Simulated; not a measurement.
# BaF2 (Frankdicksonite) (Fm-3m): a series of runs

Aim: see how the results for BaF2 (Frankdicksonite) move with the level of theory and the settings. Levels: PBE, PBE+D3(BJ), PBE+D4, PBEsol+D3(BJ). Tasks: single point, relaxation of cell and atoms.

Everything below comes from runs of the program. Logs are shortened: lines on timing, memory, paths and dates and some standing lists are left out, and cuts for length are marked.

## Step 1: The structure

The structure is cubic, space group Fm-3m (No. 225). Conventional cell: a = 6.200 Å, b = 6.200 Å, c = 6.200 Å, α = 90.00°, β = 90.00°, γ = 90.00°. Ba (site symmetry m-3m) has 8 F at 2.68 Å as nearest neighbours. F (site symmetry -43m) is surrounded by 4 Ba at 2.68 Å.

## Step 2: Single point, PBE

Contents of input.yaml:

```yaml
crystal:
  lattice:
    - [0.0, 3.10005, 3.10005]
    - [3.10005, 0.0, 3.10005]
    - [3.10005, 3.10005, 0.0]
  atoms:
    - { symbol: Ba, position: [0.0, 0.0, 0.0] }
    - { symbol: F, position: [0.75, 0.75, 0.75] }
    - { symbol: F, position: [0.25, 0.25, 0.25] }
hamiltonian:
  xc: pbe
  pseudopotentials: { kind: paw }
kpoints:
  mp_grid: { grid: [8, 8, 8] }
scf:
  occupations: { method: gaussian, width: 0.028 }
output:
  forces: true
  stress: true
  eigenvalues: true
```

Potentials or basis: built-in PAW.

Started as:

```bash
dft run input.yaml --threads 2 --pin off --max-ram 5632MiB --backend cpu --events-out ev --progress --plain --runs-dir out
```

Output:

```text
Warning: RAYON_NUM_THREADS=2 ignored (pool sized by the plan → 2); use --threads N
Engine: dft, x86_64-unknown-linux-gnu
Pseudopotentials: kind: paw
Pseudopotential: Ba, paw, valence charge 10, recommended cutoff 420 eV (normal), Ba.paw
Pseudopotential: F, paw, valence charge 7, recommended cutoff 420 eV (normal), F.paw
Functional definition: PBE
  parameter kappa = 0.804
  parameter beta = 0.06672455060314922
  exchange = pbe_x(kappa = kappa, mu = beta*pi^2/3)
  correlation = pbe_c(beta = beta)
Crystal: 3 atoms, lattice volume = 59.585 Å³
Basis set: ecut = 420 eV, 1211 PW (Γ), exchange–correlation on 60×60×60 points (8 copies of the dense FFT grid, shifted against one another)
Bands: 16, of which v1, the nominal top of the filled ones, is band 12 counted from 1 (11 counted from 0)
Symmetry: 48 space group operations
Space group: Fm-3m (ITA 225), of the structure as read, at distance tolerance 3.9e-5 Å
k-points: 29 of 512
Non-local potential: Ba, projectors of the file, l = 0: 3, l = 1: 2, l = 2: 2, l = 3: 2
Non-local potential: F, projectors of the file, l = 0: 2, l = 1: 2, l = 2: 1
PAW form: soft (Blöchl's): semilocal exchange-correlation on the pseudo side does not see the compensation charge
PAW one-centre angular grid: Ba, 194 points (default); XC on 64 Gauss nodes
PAW one-centre angular grid: F, 110 points (default); XC on 64 Gauss nodes
Initial density: superposition of atomic densities (neutral atoms: chi_scale 0, normalization atom), corrected by the library's trained network
Initial wavefunctions: pseudopotential atomic-orbital guess
Functional: x = pbe(κ = 0.804, μ = 0.2195149727645171), c = pbe(β = 0.06672455060314922)
SCF iter   1: F=—  HF=-7572.403676 eV  |F-HF|=—  |Δ(HF+E_count)|=         —  Δρ=6.38e-4  dr2=2.02e-4  ethr=1.77e-3  ⟨swp⟩=7.8  Hψ=3245  notcnv=0
preconditioner: auto → none  [insulator: Δε(μ)=6.823 eV  Ē_g=16.739 eV  σ=0.028 eV  W_gap=1.00  n_scr=14 (ndim 8)  ℏωp=23.6 eV  f_vac=0.138  D(μ)=0.00/eV (n_scr^D=0)  ε∞_Penn≈3.0]
SCF iter   2: F=—  HF=-7572.404201 eV  |F-HF|=—  |Δ(HF+E_count)|=   5.25e-4  Δρ=9.37e-4  dr2=3.53e-4  ethr=8.42e-7  ⟨swp⟩=2.1  Hψ=1143  notcnv=0
SCF iter   3: F=—  HF=-7572.404161 eV  |F-HF|=—  |Δ(HF+E_count)|=   4.04e-5  Δρ=2.50e-4  dr2=2.56e-5  ethr=8.42e-7  ⟨swp⟩=2.0  Hψ=637  notcnv=0
SCF iter   4: F=—  HF=-7572.404332 eV  |F-HF|=—  |Δ(HF+E_count)|=   1.71e-4  Δρ=1.56e-4  dr2=1.26e-5  ethr=1.07e-7  ⟨swp⟩=2.3  Hψ=850  notcnv=0
SCF iter   5: F=—  HF=-7572.404330 eV  |F-HF|=—  |Δ(HF+E_count)|=   1.94e-6  Δρ=6.84e-5  dr2=2.24e-6  ethr=5.23e-8  ⟨swp⟩=2.4  Hψ=617  notcnv=0
SCF iter   6: F=—  HF=-7572.404330 eV  |F-HF|=—  |Δ(HF+E_count)|=   4.31e-7  Δρ=2.72e-5  dr2=3.80e-7  ethr=9.34e-9  ⟨swp⟩=2.4  Hψ=601  notcnv=0
SCF iter   7: F=-7572.404330 eV  HF=-7572.404330 eV  |F-HF|=2.39e-8  |Δ(HF+E_count)|=   9.53e-8  Δρ=7.16e-6  dr2=2.68e-8  ethr=4.17e-10  ⟨swp⟩=3.2  Hψ=1961  notcnv=0
SCF 1 converged in 7 iterations: F = -7572.404330 eV  dr2 = 2.68e-8
SCF converged after 7 iterations
Free energy (F): -7572.404330 eV
Harris-Foulkes:  -7572.404330 eV  (|F-HF|=2.39e-8)
Internal energy: -7572.404330 eV  (E = F + TS)
E sigma→0 (E₀):  -7572.404330 eV
Fermi energy:    6.544669 eV
--- Per-component energies (eV) ---
  E_band       = -101.601472
  E_kinetic    = 583.814670
  E_local      = -1550.071069  (includes V_loc(G=0)·N_el)
  E_nonlocal   = 203.534777
  E_hartree    = 585.980677
  E_xc         = -330.125425
  E_vxc        = -343.236795  (∫ρ·V_xc dr)
  E_paw        = -5626.601086  (= ΣΔE_a)
  E_vpaw       = -167.601869  (= ΣTr[D̂ρ^β])
  E_aug_tail   = 0.004137  (compensation charges beyond the density's cutoff)
  E_ewald      = -1438.941011
  E_smearing   = -0.000000  (= −TS)
  E_closure    = 0.000000  (closes the sum)
  Σ components = -7572.404330   (vs F -7572.404330, Δ=0.00e0)
--- Forces (eV/Å), atoms counted from 1 ---
  atom   1  Ba    -0.00000000     0.00000000    -0.00000000
  atom   2  F     -0.00000000     0.00000000    -0.00000000
  atom   3  F      0.00000000     0.00000000     0.00000000
  max |Σ_I F_I| component: 9.25e-18 eV/Å
--- Stress (GPa, compression-positive) ---
        1.270986       0.000000       0.000000
        0.000000       1.270986       0.000000
       -0.000000       0.000000       1.270986
  P = ⅓ Tr σ = 1.2710 GPa (12.710 kbar)
--- Band table (eV; the first three rows and the last of 29) ---
  k-point 0: bands = ["-19.8485", "-15.8025", "-15.7356", "-4.6842", "-4.6842", "-4.6842", "1.6532", "1.6532", "1.6532", "3.0331", "3.0331", "3.0331", "9.9594", "12.3997", "12.3997", "14.5874"]
  k-point 1: bands = ["-19.8185", "-15.8171", "-15.7733", "-4.7133", "-4.7088", "-4.7088", "1.7187", "1.7187", "1.8140", "2.9285", "3.0134", "3.0134", "10.3105", "12.3817", "12.3817", "14.3813"]
  k-point 2: bands = ["-19.7433", "-15.8893", "-15.8306", "-4.7767", "-4.7668", "-4.7668", "1.8690", "1.8690", "2.2019", "2.7150", "2.9755", "2.9755", "11.1126", "12.3628", "12.3628", "13.9207"]
  k-point 28: bands = ["-19.5517", "-16.0191", "-16.0191", "-5.0972", "-4.8022", "-4.8022", "1.9189", "2.5314", "2.7816", "2.7816", "2.8289", "2.9158", "10.7074", "12.9763", "13.0767", "13.0767"]
```

Wall time 0.41 s (2 threads of AMD EPYC 9R45 (Zen 5), shared host); peak memory 0.37 GiB.

What came out:

* Free energy: -7572.4043 eV
* Pressure: 1.3 GPa
* Band gap on the k mesh: 6.83 eV, indirect (least direct gap 6.93 eV)

Caveat: the pressure holds a Pulay correction of +0.4 GPa for the finite cutoff; spin-orbit coupling is left out, which moves the levels of the heavy elements. A hybrid or GW would open this gap; PBE tends to underestimate it.

## Step 3: Relaxation of cell and atoms, PBE+D3(BJ)

Edit input.yaml of step 2 so:

```diff
@@ -12,2 +12,3 @@
   pseudopotentials: { kind: paw }
+  dispersion: d3bj
 kpoints:
@@ -15,3 +16,3 @@
 scf:
-  occupations: { method: gaussian, width: 0.028 }
+  occupations: { method: fermi_dirac, width: 0.05 }
 output:
@@ -19,2 +20,9 @@
   stress: true
-  eigenvalues: true
+  write_density: true
+  write_potential: true
+  elf: true
+  volumetric_format: npy
+relax:
+  f_tol: 0.01
+  max_steps: 40
+  cell: { stress_tol: 0.05 }
```

Potentials or basis: built-in PAW.

Started as:

```bash
dft run input.yaml --threads 2 --pin off --max-ram 5632MiB --backend cpu --events-out ev --progress --plain --runs-dir out
```

Output:

```text
Warning: RAYON_NUM_THREADS=2 ignored (pool sized by the plan → 2); use --threads N
[... 9 set-up lines as earlier in the session ...]
Crystal: 3 atoms, lattice volume = 59.585 Å³
Basis set: ecut = 420 eV, 1211 PW (Γ), exchange–correlation on 60×60×60 points (8 copies of the dense FFT grid, shifted against one another)
Bands: 16, of which v1, the nominal top of the filled ones, is band 12 counted from 1 (11 counted from 0)
[... 2 set-up lines as earlier in the session ...]
k-points: 29 of 512
[... 8 set-up lines as earlier in the session ...]
[... 57 lines left out ...]
  E_hartree    = 586.669431
  E_xc         = -330.098008
  E_vxc        = -343.198592  (∫ρ·V_xc dr)
  E_paw        = -5626.587117  (= ΣΔE_a)
  E_vpaw       = -167.586611  (= ΣTr[D̂ρ^β])
  E_aug_tail   = 0.004135  (compensation charges beyond the density's cutoff)
  E_ewald      = -1437.587287
  E_disp       = -0.400248  (pairwise vdW)
  E_smearing   = -0.000000  (= −TS)
  E_closure    = 0.000000  (closes the sum)
  Σ components = -7572.805729   (vs F -7572.805729, Δ=0.00e0)
--- Forces (eV/Å), atoms counted from 1 ---
  atom   1  Ba    -0.00000000    -0.00000000    -0.00000000
  atom   2  F      0.00000000     0.00000000    -0.00000000
  atom   3  F     -0.00000000    -0.00000000     0.00000000
  max |Σ_I F_I| component: 4.63e-18 eV/Å
--- Stress (GPa, compression-positive) ---
        0.014510      -0.000000      -0.000000
       -0.000000       0.014510      -0.000000
       -0.000000      -0.000000       0.014510
  P = ⅓ Tr σ = 0.0145 GPa (0.145 kbar)
--- Band table (eV; the first three rows and the last of 29) ---
  k-point 0: bands = ["-19.8822", "-15.8238", "-15.7611", "-4.7220", "-4.7220", "-4.7220", "1.6359", "1.6359", "1.6359", "3.0089", "3.0089", "3.0089", "9.9207", "12.3629", "12.3629", "14.5386"]
  k-point 1: bands = ["-19.8527", "-15.8383", "-15.7981", "-4.7509", "-4.7464", "-4.7464", "1.7011", "1.7011", "1.7955", "2.9046", "2.9891", "2.9891", "10.2710", "12.3448", "12.3448", "14.3333"]
  k-point 2: bands = ["-19.7788", "-15.9110", "-15.8530", "-4.8136", "-4.8036", "-4.8036", "1.8507", "1.8507", "2.1807", "2.6917", "2.9508", "2.9508", "11.0721", "12.3256", "12.3256", "13.8749"]
  k-point 28: bands = ["-19.5907", "-16.0386", "-16.0386", "-5.1302", "-4.8389", "-4.8389", "1.8987", "2.5051", "2.7568", "2.7568", "2.8066", "2.8933", "10.6759", "12.9365", "13.0333", "13.0333"]
--- Relaxed structure (3 steps of the walk, 2 accepted, 1 SCFs on fresh bases) ---
  F+E_penalty+E_count = -7572.80572900 eV   max|allowed force component| = 5.166e-17 eV/Å   (the final SCF, on the basis selected at the relaxed cell)
  cell:  # Å, volume = 59.7534 Å³
    - [-8.279979553455334e-35, 3.102969203790505, 3.102969203790505]
    - [3.102969203790505, -6.369215041119489e-35, 3.102969203790505]
    - [3.102969203790505, 3.102969203790505, -1.9744566627470413e-34]
  atoms:
    - { symbol: Ba, position: [6.336612863365e-36, -9.734115930530915e-36, -5.7973266622275536e-36] }
    - { symbol: F, position: [0.75, 0.75, 0.75] }
    - { symbol: F, position: [0.24999999999999997, 0.24999999999999997, 0.24999999999999997] }
```

rho_z.tsv:

```text
# z_ang	rho[e/angstrom^3]
# format = dft-planar-average/11
# lattice	-0.000000000	3.102969204	3.102969204
# lattice	3.102969204	-0.000000000	3.102969204
# lattice	3.102969204	3.102969204	-0.000000000
# sites	3
# site	56	-0.000000000	0.000000000	-0.000000000
# site	9	4.654453806	4.654453806	4.654453806
# site	9	1.551484602	1.551484602	1.551484602
0.000000	3.598972e-1
0.146275	3.677719e-1
0.292551	3.916158e-1
0.438826	4.346648e-1
0.585101	5.008344e-1
0.731377	5.816427e-1
[... 22 lines left out ...]
4.095710	3.916158e-1
4.241986	3.677719e-1
```

v_z.tsv:

```text
# z_ang	v_es[eV]	v_tot[eV]
# format = dft-planar-average/11
# xc	pbe
# density_cutoff_ev	1680
# datasets	Ba=:simpson_from_first_knot:soft	F=:simpson_from_first_knot:soft
# lattice	-0.000000000	3.102969204	3.102969204
# lattice	3.102969204	-0.000000000	3.102969204
# lattice	3.102969204	3.102969204	-0.000000000
# sites	3
# site	56	-0.000000000	0.000000000	-0.000000000
# site	9	4.654453806	4.654453806	4.654453806
# site	9	1.551484602	1.551484602	1.551484602
0.000000	5.733589e-2	-1.065638e1
0.146275	1.849986e-1	-1.053852e1
0.292551	2.756814e-1	-1.043508e1
0.438826	1.782939e-1	-1.049307e1
0.585101	1.885314e-1	-1.039092e1
0.731377	4.717435e-1	-9.888395e0
[... 22 lines left out ...]
4.095710	2.756814e-1	-1.043508e1
4.241986	1.849986e-1	-1.053852e1
```

Wall time 1.4 s (2 threads of AMD EPYC 9R45 (Zen 5), shared host); peak memory 0.4 GiB.

What came out:

```
Free energy                            : -7572.8057 eV
Relaxed volume                         : 19.92 Å³/atom
Relaxed cell                           : a = 4.388 Å, b = 4.388 Å, c = 4.388 Å, α = 60.00°, β = 60.00°, γ = 60.00°
Space group after relaxing (to 0.05 Å) : Fm-3m (No. 225)
Energy gained by relaxing              : 0.0 meV/atom
Ionic steps                            : 3
Pressure after relaxing                : 0.0 GPa
Band gap on the k mesh                 : 6.82 eV, indirect (least direct gap 6.91 eV)
```

Final structure:
```
CELL_PARAMETERS angstrom
0.00000 3.10297 3.10297
3.10297 0.00000 3.10297
3.10297 3.10297 0.00000
ATOMIC_POSITIONS crystal
Ba 0.00000 0.00000 0.00000
F 0.75000 0.75000 0.75000
F 0.25000 0.25000 0.25000
```

Levels at points of the mesh, in eV from the valence-band top:
| k point | band 8 | band 9 | band 10 | band 11 | band 12 | band 13 | band 14 | band 15 | band 16 |
| --- | --- | --- | --- | --- | --- | --- | --- | --- | --- |
| (0.00, 0.00, 0.00) | -1.47 | -1.47 | -0.09 | -0.09 | -0.09 | 6.82 | 9.26 | 9.26 | 11.43 |
| (0.00, 0.00, -0.50) | -1.07 | -0.65 | -0.36 | -0.18 | -0.18 | 9.16 | 9.24 | 9.24 | 9.54 |
| (0.00, -0.50, -0.50) | -0.35 | -0.35 | -0.33 | -0.33 | -0.16 | 7.31 | 9.07 | 10.74 | 12.01 |

Caveat: the plane-wave basis is chosen anew once the cell has moved, so the energies of steps on either side of that aren't comparable; the pressure holds a Pulay correction of +0.4 GPa for the finite cutoff; spin-orbit coupling is left out, which moves the levels of the heavy elements. A hybrid or GW would open this gap; PBE tends to underestimate it.

## Step 4: Relaxation of cell and atoms, PBE+D4

Edit input.yaml of step 3 so:

```diff
@@ -12,3 +12,3 @@
   pseudopotentials: { kind: paw }
-  dispersion: d3bj
+  dispersion: d4
 kpoints:
@@ -20,6 +20,2 @@
   stress: true
-  write_density: true
-  write_potential: true
-  elf: true
-  volumetric_format: npy
 relax:
```

Started as:

```bash
dft run input.yaml --threads 2 --pin off --max-ram 5632MiB --backend cpu --events-out ev --progress --plain --runs-dir out
```

Run time: 1.4 s. Hardware: 2 threads of AMD EPYC 9R45 (Zen 5), shared host; peak memory 0.39 GiB.

It converged, with:

| Quantity | Value |
| --- | --- |
| Free energy | -7572.7559 eV |
| Relaxed volume | 19.96 Å³/atom |
| Relaxed cell | a = 4.391 Å, b = 4.391 Å, c = 4.391 Å, α = 60.00°, β = 60.00°, γ = 60.00° |
| Space group after relaxing (to 0.05 Å) | Fm-3m (No. 225) |
| Energy gained by relaxing | 0.1 meV/atom |
| Ionic steps | 3 |
| Pressure after relaxing | 0.0 GPa |
| Band gap on the k mesh | 6.81 eV |

The path:
```tsv
step	energy change (eV)	largest force (eV/Å)	volume (Å³)
1	0.0000	0.0000	59.58
2	0.0004	0.0000	59.88
3	-0.0004	0.0000	59.88
```

Final structure:
```
CELL_PARAMETERS angstrom
0.00000 3.10516 3.10516
3.10516 0.00000 3.10516
3.10516 3.10516 0.00000
ATOMIC_POSITIONS crystal
Ba 0.00000 0.00000 0.00000
F 0.75000 0.75000 0.75000
F 0.25000 0.25000 0.25000
```

Caveat: the plane-wave basis is chosen anew once the cell has moved, so the energies of steps on either side of that aren't comparable; the pressure holds a Pulay correction of +0.4 GPa for the finite cutoff; spin-orbit coupling is left out, which moves the levels of the heavy elements. Expect the measured gap to be larger: semilocal functionals such as PBE lack the derivative discontinuity.

(Continued in part 2 of 2.)
